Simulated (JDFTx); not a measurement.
SrB6:

```xyz
7
Lattice="4.1900 0.0000 0.0000 0.0000 4.1900 0.0000 0.0000 0.0000 4.1900" Properties=species:S:1:pos:R:3 pbc="T T T"
Sr    0.0000    0.0000    0.0000
B     2.0950    3.3227    2.0950
B     2.0950    0.8673    2.0950
B     3.3227    2.0950    2.0950
B     0.8673    2.0950    2.0950
B     2.0950    2.0950    3.3227
B     2.0950    2.0950    0.8673
```

Base run:

- Program: JDFTx 1.7.0 (patched build)
- Functional: PBEsol
- Potentials or basis: PseudoDojo-SR-PBEsol-0.4.1-standard with smoothed tails
- Cutoff: 1034 eV
- Density cutoff: 8272 eV
- k mesh: 6 × 6 × 6
- Occupations: fermi-dirac, width 0.05 eV
- Spin: no spin polarisation

Its results: band gap on the k mesh 0.09 eV, direct; pressure -0.2 GPa; largest force 0.989 eV/Å.

Problem. The run is repeated on the same cell with these changes: functional from PBEsol to LDA; potentials or basis from PseudoDojo-SR-PBEsol-0.4.1-standard with smoothed tails to PseudoDojo-SR-LDA-0.4.1-standard with smoothed tails. What comes out?

Solution. Band gap on the k mesh 0.08 eV, direct; pressure -4.8 GPa; largest force 0.770 eV/Å.

Caveats: the empty levels aren't tightly converged.

A k mesh can miss the band edges.

Not every run made on this cell is shown here.

Wall time of the runs with 7 atoms in the input: LDA single point, 3.6 min; PBEsol single point, 3.6 min. They ran on one thread of Arm Neoverse V1. Launch command: `jdftx -c 1 -i SrB6.in -o SrB6.out`. The times give a sense of scale, and aren't a controlled comparison. The hosts were shared with other jobs, which can slow a run.
